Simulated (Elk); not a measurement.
Compton profiles of Si2Ni (Fm-3m)

```
CELL_PARAMETERS angstrom
0.00000 2.70300 2.70300
2.70300 0.00000 2.70300
2.70300 2.70300 0.00000
ATOMIC_POSITIONS crystal
Si 0.25000 0.25000 0.25000
Si 0.75000 0.75000 0.75000
Ni 0.00000 0.00000 0.00000
```

The conventional cell has a = 5.406 Å, b = 5.406 Å, c = 5.406 Å, α = 90.00°, β = 90.00°, γ = 90.00°. Around Si (atom 1) lie 4 Ni at 2.34 Å. Ni (atom 3) is surrounded by 8 Si at 2.34 Å.

Level of theory, where no other is named: LDA, all-electron APW+lo in Elk 11.2.3 with local patches, scalar-relativistic. k mesh 8×8×8, Fermi-Dirac smearing of 0.027 eV, RKmax 7.5. Cell and positions are as listed in the database, not relaxed.

The momentum density of the 24 electrons in bands (cores left out) is summed up to 8 bohr⁻¹ and integrated over planes: J(p) = ∬ ρ(p) d²p⊥, in electrons a cell per bohr⁻¹, impulse approximation, no correlation correction.

Problem. What are the directional profiles (Cartesian directions)?

Solution. 

| p (bohr⁻¹) | J[100] | J[110] | J[111] |
| --- | --- | --- | --- |
| 0.00 | 9.074 | 9.069 | 8.967 |
| 0.25 | 8.778 | 8.627 | 8.601 |
| 0.50 | 7.573 | 7.587 | 7.717 |
| 0.75 | 5.689 | 5.854 | 5.770 |
| 1.00 | 3.726 | 3.629 | 3.670 |
| 1.25 | 2.731 | 2.764 | 2.767 |
| 1.50 | 2.274 | 2.317 | 2.289 |
| 1.75 | 1.951 | 1.902 | 1.950 |
| 2.00 | 1.628 | 1.625 | 1.655 |
| 2.25 | 1.353 | 1.401 | 1.366 |
| 2.50 | 1.145 | 1.147 | 1.107 |
| 2.75 | 0.935 | 0.912 | 0.922 |
| 3.00 | 0.767 | 0.767 | 0.777 |
| 3.25 | 0.603 | 0.624 | 0.644 |
| 3.50 | 0.472 | 0.475 | 0.499 |
| 3.75 | 0.387 | 0.386 | 0.374 |
| 4.00 | 0.313 | 0.319 | 0.290 |

Problem. How many electrons have |p| along the first direction under 4 bohr⁻¹?

Solution. Twice the area under J[100] is 22.35 (the cutoff trims the planes, and the coarse grid in p adds an error of a per cent or so) of 24; the rest lies at higher momentum, in the tails that orthogonality to the cores and any tightly bound shells give, or beyond the cutoff.

Keep in mind: this read-out of Elk was held against a second program or published values on a few crystals only; momentum cutoff trims the tails of tight shells; anisotropy of a metal carries mesh noise.

The Elk run behind this (3 atoms in its input, one SCF iteration) needed 51 s of wall time on 2 threads of Arm Neoverse V1. The command was `OMP_NUM_THREADS=2 elk`. The host was shared with other jobs, which can slow a run.
